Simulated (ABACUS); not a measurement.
Ag: equation of state with LDA-PW92

The system is Ag.

```
CELL_PARAMETERS angstrom
0.00000 2.04275 2.04275
2.04275 0.00000 2.04275
2.04275 2.04275 0.00000
ATOMIC_POSITIONS crystal
Ag 0.00000 0.00000 0.00000
```

```yaml
Program: ABACUS 3.10.1
Task: equation of state
Functional: LDA-PW92
Potentials_or_basis: PseudoDojo NC SR 0.4.1 LDA stringent
Cutoff: 1184 eV
Density_cutoff: 4735 eV
Basis: plane waves
k_mesh: 9 × 9 × 9
Occupations: fermi-dirac, width 0.05 eV
Spin: no spin polarisation
```

The equilibrium volume is 16.01 Å³/atom (rough: see the caveat) and the bulk modulus is 141 GPa (rough).

Energy against volume, from the lowest point:
| volume (Å³/atom) | energy (meV/atom) |
| --- | --- |
| 16.025 | 0.00 |
| 16.707 | 12.28 |
| 17.389 | 43.75 |
| 18.071 | 89.52 |

All runs of the series together: 7.5 s on 4 threads of AMD EPYC 9R45 96-Core Processor (Zen 5), on a shared host.

Caveat: the minimum lies near or beyond the end of the volumes run.
